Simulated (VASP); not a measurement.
# Sn (Fd-3m) in VASP: further runs, part 2 of 2

VASP 6.6.1. Earlier steps stand in the parts before.

## Step 3: Equation of state, PBE, 32.45 Å³/atom (volume scaled by 0.96)

INCAR

```
ALGO = Normal
EDIFF = 1E-7
ENCUT = 520
GGA = PE
ISIF = 2
ISMEAR = -1
LASPH = True
LCHARG = False
LREAL = False
LWAVE = False
NBANDS = 21
NELM = 60
PREC = Accurate
SIGMA = 0.05
```

KPOINTS

```
k-points
0
Gamma
  7 7 7
```

POSCAR

```
Sn
1.0
    0.0000000000      3.1896436215      3.1896436215
    3.1896436215      0.0000000000      3.1896436215
    3.1896436215      3.1896436215      0.0000000000
Sn
2
Direct
    0.7500000000      0.7500000000      0.7500000000
    0.5000000000      0.5000000000      0.5000000000
```

Potentials or basis: VASP PAW PBE potentials, release 64 (Sn_d).

Started as:

```console
> cat potpaw_PBE.64/Sn_d/POTCAR > POTCAR
> mpirun -np 1 vasp_std > vasp.out
```

It took 18 s on 1 thread of Intel Xeon Platinum 8559C (Emerald Rapids), shared host; peak memory 0.2 GiB.

Results (log left out):

```yaml
Free_energy: -7.5272 eV
Pressure: 6.2 GPa
Band_gap_on_the_k_mesh: none (metal or under the smearing width)
```

## Step 4: Equation of state, PBE, 33.13 Å³/atom (volume scaled by 0.98)

INCAR

```
  PREC = Accurate
  ENCUT = 520
  EDIFF = 1E-7
  ISMEAR = -1
  SIGMA = 0.05
  LREAL = False
  LASPH = True
  NELM = 60
  ALGO = Normal
  ISIF = 2
  LWAVE = False
  LCHARG = False
  GGA = PE
  NBANDS = 21
```

KPOINTS

```
regular mesh
0
Gamma
  7 7 7
```

POSCAR

```
Sn
1.0
    0.0000000000      3.2116418589      3.2116418589
    3.2116418589      0.0000000000      3.2116418589
    3.2116418589      3.2116418589      0.0000000000
Sn
2
Direct
    0.7500000000      0.7500000000      0.7500000000
    0.5000000000      0.5000000000      0.5000000000
```

Started as:

```console
> cat potpaw_PBE.64/Sn_d/POTCAR > POTCAR
> mpirun -np 1 vasp_std > vasp.out
```

It took 17 s on 1 thread of Intel Xeon Platinum 8559C (Emerald Rapids), shared host; peak memory 0.2 GiB.

It converged, with:

- Free energy: -7.5742 eV
- Pressure: 4.9 GPa
- Band gap on the k mesh: none (metal or under the smearing width)

## Step 5: Equation of state, PBE, 34.48 Å³/atom (volume scaled by 1.02)

INCAR

```
SYSTEM = Sn
  PREC = Accurate
  ENCUT = 520
  EDIFF = 1E-7
  ISMEAR = -1
  SIGMA = 0.05
  LREAL = .False.
  LASPH = .True.
  NELM = 100
  ALGO = Normal
  ISIF = 2
  LWAVE = .False.
  LCHARG = .False.
  GGA = PE
  NBANDS = 21
```

KPOINTS

```
Automatic mesh
0
Gamma
  7 7 7
  0 0 0
```

POSCAR

```
Sn
1.0
    0.0000000000      3.2547562903      3.2547562903
    3.2547562903      0.0000000000      3.2547562903
    3.2547562903      3.2547562903      0.0000000000
Sn
2
Direct
    0.7500000000      0.7500000000      0.7500000000
    0.5000000000      0.5000000000      0.5000000000
```

Started as:

```console
> cat potpaw_PBE.64/Sn_d/POTCAR > POTCAR
> mpirun -np 1 vasp_std > vasp.out
```

Run time: 17 s. Hardware: 1 thread of Intel Xeon Platinum 8559C (Emerald Rapids), shared host; peak memory 0.19 GiB.

Results (log left out):

```
Free energy            : -7.6388 eV
Pressure               : 2.8 GPa
Band gap on the k mesh : none (metal or under the smearing width)
```

## Step 6: Equation of state, PBE, 35.16 Å³/atom (volume scaled by 1.04)

INCAR

```
SYSTEM = Sn
ALGO = Normal
EDIFF = 1E-7
ENCUT = 520
GGA = PE
ISIF = 2
ISMEAR = -1
LASPH = .TRUE.
LCHARG = .FALSE.
LREAL = .FALSE.
LWAVE = .FALSE.
NBANDS = 21
NELM = 60
PREC = Accurate
SIGMA = 0.05
```

KPOINTS

```
k-points
0
G
  7 7 7
  0 0 0
```

POSCAR

```
Sn
1.0
    0.0000000000      3.2758916636      3.2758916636
    3.2758916636      0.0000000000      3.2758916636
    3.2758916636      3.2758916636      0.0000000000
Sn
2
Direct
    0.7500000000      0.7500000000      0.7500000000
    0.5000000000      0.5000000000      0.5000000000
```

Potentials or basis: VASP PAW PBE potentials, release 64 (Sn_d).

Started as:

```console
> cat potpaw_PBE.64/Sn_d/POTCAR > POTCAR
> mpirun -np 1 vasp_std > vasp.out
```

It took 19 s on 1 thread of Intel Xeon Platinum 8559C (Emerald Rapids), shared host; peak memory 0.2 GiB.

It converged, with:

| Item | Value |
| --- | --- |
| Free energy | -7.6586 eV |
| Pressure | 1.8 GPa |
| Band gap on the k mesh | none (metal or under the smearing width) |

## Step 7: Equation of state, PBE, 35.83 Å³/atom (volume scaled by 1.06)

INCAR

```
ALGO = Normal
EDIFF = 1E-7
ENCUT = 520
GGA = PE
ISIF = 2
ISMEAR = -1
LASPH = T
LCHARG = F
LREAL = F
LWAVE = F
NBANDS = 21
NELM = 80
PREC = Accurate
SIGMA = 0.05
```

KPOINTS

```
k-points
0
Gamma
  7 7 7
```

POSCAR

```
Sn
1.0
    0.0000000000      3.2967577782      3.2967577782
    3.2967577782      0.0000000000      3.2967577782
    3.2967577782      3.2967577782      0.0000000000
Sn
2
Direct
    0.7500000000      0.7500000000      0.7500000000
    0.5000000000      0.5000000000      0.5000000000
```

Started as:

```console
> cat potpaw_PBE.64/Sn_d/POTCAR > POTCAR
> mpirun -np 1 vasp_std > vasp.out
```

Wall time 19 s (1 thread of Intel Xeon Platinum 8559C (Emerald Rapids), shared host); peak memory 0.2 GiB.

It converged, with:

```yaml
Free_energy: -7.6711 eV
Pressure: 1.0 GPa
Band_gap_on_the_k_mesh: none (metal or under the smearing width)
```

## Step 8: Equation of state, PBE

Potentials or basis: VASP PAW PBE potentials, release 64 (Sn_d).

No new run: the results of the series are fitted here.

Results:

| Property | Result |
| --- | --- |
| Equilibrium volume | 36.86 Å³/atom (rough: see the caveat) |
| Bulk modulus | 35 GPa (rough) |

Energy against volume, from the lowest point:
| volume (Å³/atom) | energy (meV/atom) |
| --- | --- |
| 31.775 | 101.00 |
| 32.451 | 71.91 |
| 33.127 | 48.44 |
| 33.803 | 30.01 |
| 34.479 | 16.11 |
| 35.155 | 6.25 |
| 35.831 | 0.00 |

Caveat: the minimum lies near or beyond the end of the volumes run.

## Step 9: Equation of state, PBEsol, 31.77 Å³/atom (volume scaled by 0.94)

INCAR

```
ALGO = Normal ; EDIFF = 1E-7
ENCUT = 520 ; GGA = PS
ISIF = 2 ; ISMEAR = -1
LASPH = True ; LCHARG = False
LREAL = False ; LWAVE = False
NBANDS = 21 ; NELM = 60
PREC = Accurate ; SIGMA = 0.05
```

KPOINTS is that of step 7.

POSCAR

```
Sn
1.0
    0.0000000000      3.1673376916      3.1673376916
    3.1673376916      0.0000000000      3.1673376916
    3.1673376916      3.1673376916      0.0000000000
Sn
2
Direct
    0.7500000000      0.7500000000      0.7500000000
    0.5000000000      0.5000000000      0.5000000000
```

Potentials or basis: VASP PAW PBE potentials, release 64 (Sn_d).

Started as:

```console
> cat potpaw_PBE.64/Sn_d/POTCAR > POTCAR
> mpirun -np 1 vasp_std > vasp.out
```

It took 43 s on 1 thread of AMD EPYC 7R43 (Zen 3), shared host; peak memory 0.16 GiB.

It converged, with:

* Free energy: -8.3577 eV
* Pressure: 5.0 GPa
* Band gap on the k mesh: none (metal or under the smearing width)

Caveat: the PAW data sets were made with another functional, which shifts forces and pressure a little.

## Step 10: Equation of state, PBEsol, 32.45 Å³/atom (volume scaled by 0.96)

INCAR is that of step 9.

KPOINTS is that of step 9.

POSCAR

```
Sn
1.0
    0.0000000000      3.1896436215      3.1896436215
    3.1896436215      0.0000000000      3.1896436215
    3.1896436215      3.1896436215      0.0000000000
Sn
2
Direct
    0.7500000000      0.7500000000      0.7500000000
    0.5000000000      0.5000000000      0.5000000000
```

Started as:

```console
> cat potpaw_PBE.64/Sn_d/POTCAR > POTCAR
> mpirun -np 1 vasp_std > vasp.out
```

Wall time 48 s (1 thread of AMD EPYC 7R43 (Zen 3), shared host); peak memory 0.16 GiB.

It converged, with:

- Free energy: -8.3946 eV
- Pressure: 3.7 GPa
- Band gap on the k mesh: none (metal or under the smearing width)

Caveat: the PAW data sets were made with another functional, which shifts forces and pressure a little.

## Step 11: Equation of state, PBEsol, 33.13 Å³/atom (volume scaled by 0.98)

INCAR is that of step 10.

KPOINTS is that of step 10.

POSCAR

```
Sn
1.0
    0.0000000000      3.2116418589      3.2116418589
    3.2116418589      0.0000000000      3.2116418589
    3.2116418589      3.2116418589      0.0000000000
Sn
2
Direct
    0.7500000000      0.7500000000      0.7500000000
    0.5000000000      0.5000000000      0.5000000000
```

Started as:

```console
> cat potpaw_PBE.64/Sn_d/POTCAR > POTCAR
> mpirun -np 1 vasp_std > vasp.out
```

It took 48 s on 1 thread of AMD EPYC 7R43 (Zen 3), shared host; peak memory 0.16 GiB.

The run converged. Its results:

```yaml
Free_energy: -8.4212 eV
Pressure: 2.5 GPa
Band_gap_on_the_k_mesh: none (metal or under the smearing width)
```

Caveat: the PAW data sets were made with another functional, which shifts forces and pressure a little.

## Step 12: Equation of state, PBEsol, 34.48 Å³/atom (volume scaled by 1.02)

INCAR is that of step 11.

KPOINTS is that of step 11.

POSCAR

```
Sn
1.0
    0.0000000000      3.2547562903      3.2547562903
    3.2547562903      0.0000000000      3.2547562903
    3.2547562903      3.2547562903      0.0000000000
Sn
2
Direct
    0.7500000000      0.7500000000      0.7500000000
    0.5000000000      0.5000000000      0.5000000000
```

Potentials or basis: VASP PAW PBE potentials, release 64 (Sn_d).

Started as:

```console
> cat potpaw_PBE.64/Sn_d/POTCAR > POTCAR
> mpirun -np 1 vasp_std > vasp.out
```

It took 44 s on 1 thread of AMD EPYC 7R43 (Zen 3), shared host; peak memory 0.16 GiB.

It converged, with:

```yaml
Free_energy: -8.4474 eV
Pressure: 0.6 GPa
Band_gap_on_the_k_mesh: none (metal or under the smearing width)
```

Caveat: the PAW data sets were made with another functional, which shifts forces and pressure a little.

## Step 13: Equation of state, PBEsol, 35.16 Å³/atom (volume scaled by 1.04)

INCAR is that of step 12.

KPOINTS is that of step 12.

POSCAR

```
Sn
1.0
    0.0000000000      3.2758916636      3.2758916636
    3.2758916636      0.0000000000      3.2758916636
    3.2758916636      3.2758916636      0.0000000000
Sn
2
Direct
    0.7500000000      0.7500000000      0.7500000000
    0.5000000000      0.5000000000      0.5000000000
```

Started as:

```console
> cat potpaw_PBE.64/Sn_d/POTCAR > POTCAR
> mpirun -np 1 vasp_std > vasp.out
```

Run time: 43 s. Hardware: 1 thread of AMD EPYC 7R43 (Zen 3), shared host; peak memory 0.17 GiB.

It converged, with:

```
Free energy            : -8.4490 eV
Pressure               : -0.3 GPa
Band gap on the k mesh : none (metal or under the smearing width)
```

Caveat: the PAW data sets were made with another functional, which shifts forces and pressure a little.

## Step 14: Equation of state, PBEsol, 35.83 Å³/atom (volume scaled by 1.06)

INCAR is that of step 13.

KPOINTS is that of step 13.

POSCAR

```
Sn
1.0
    0.0000000000      3.2967577782      3.2967577782
    3.2967577782      0.0000000000      3.2967577782
    3.2967577782      3.2967577782      0.0000000000
Sn
2
Direct
    0.7500000000      0.7500000000      0.7500000000
    0.5000000000      0.5000000000      0.5000000000
```

Started as:

```console
> cat potpaw_PBE.64/Sn_d/POTCAR > POTCAR
> mpirun -np 1 vasp_std > vasp.out
```

Run time: 45 s. Hardware: 1 thread of AMD EPYC 7R43 (Zen 3), shared host; peak memory 0.16 GiB.

Results (log left out):

```yaml
Free_energy: -8.4442 eV
Pressure: -1.0 GPa
Band_gap_on_the_k_mesh: none (metal or under the smearing width)
```

Caveat: the PAW data sets were made with another functional, which shifts forces and pressure a little.

## Step 15: Equation of state, PBEsol

Potentials or basis: VASP PAW PBE potentials, release 64 (Sn_d).

This step only gathers the single runs of the series.

What came out:

```yaml
Equilibrium_volume: 34.98 Å³/atom
Bulk_modulus: 41 GPa
Pressure_derivative_of_the_bulk_modulus: 5.1
```

Energy against volume, from the lowest point:
```csv
volume (Å³/atom),energy (meV/atom)
31.775,45.66
32.451,27.18
33.127,13.92
33.803,5.29
34.479,0.82
35.155,0.00
35.831,2.43
```

Caveat: the PAW data sets were made with another functional, which shifts forces and pressure a little.
